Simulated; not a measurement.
Theory: DFT PBE, scalar-relativistic, plane waves, PAW. All cells share a 420 eV cutoff and Γ-centred k meshes spaced at most about 0.3 Å⁻¹ (about 0.25 or finer for metals, 2π included). No spin polarisation in the final relaxations.

Formation energies are uncorrected and refer to the elements' standard structures at the same level (O₂ as a molecule).

A relaxed structure of CdS has 26.04 Å³/atom, −0.660 eV/atom against the elements, a gap of 1.11 eV on its mesh:

```yaml
crystal:
  lattice:
    - [4.19712, 0.00000, 0.00000]
    - [-2.09856, 3.63481, 0.00000]
    - [0.00000, 0.00000, 6.82790]
  atoms:
    - { symbol: Cd, position: [0.33333, 0.66667, 0.00416] }
    - { symbol: Cd, position: [0.66667, 0.33333, 0.50416] }
    - { symbol: S, position: [0.33333, 0.66667, 0.38084] }
    - { symbol: S, position: [0.66667, 0.33333, 0.88084] }
```

Question: Predict cell, energy and gap of CdO with the same space group and Wyckoff sites.

Answer: CdO has a = 3.672 Å, c = 5.789 Å: 16.90 Å³/atom, −1.01 eV/atom against the elements, no gap on its mesh. The volume per atom changes by -35.1 % and the formation energy by -0.35 eV/atom (from unrounded values). The gap closes. Covalent radii: S 1.05 Å, O 0.66 Å; electronegativities 2.58 and 3.44. The cell follows the size of the atom. Cd is surrounded by 4 O at 2.22–2.24 Å; O is surrounded by 4 Cd at 2.22–2.24 Å.

```
CELL_PARAMETERS angstrom
3.67188 0.00000 0.00000
-1.83594 3.17994 0.00000
0.00000 0.00000 5.78895
ATOMIC_POSITIONS crystal
Cd 0.66667 0.33333 0.49901
Cd 0.33333 0.66667 0.99901
O 0.66667 0.33333 0.88589
O 0.33333 0.66667 0.38589
```

The two cells were relaxed from separate starts that ended on the same group and sites; both derive from database cells. Kohn–Sham gaps at this level usually fall short of measured ones. The zero gap of CdO P6_3mc may come from the functional, which often closes small gaps. The reference form of S is held partly by dispersion forces, which this level lacks.

Time and hardware: of two of the runs behind this (PBE cell relaxation; inputs of 4 atoms), the shorter took 98 s of wall time and the longer 3.5 min, on one thread of Arm Neoverse V1 or Intel Xeon at 2.5 GHz (Skylake/Cascade Lake). Launch command: `dft run input.yaml --threads 1 --pin off --max-ram 2560MiB --backend cpu --events-out ev --progress --plain --runs-dir out`. The hosts were shared, and the program was a development build.
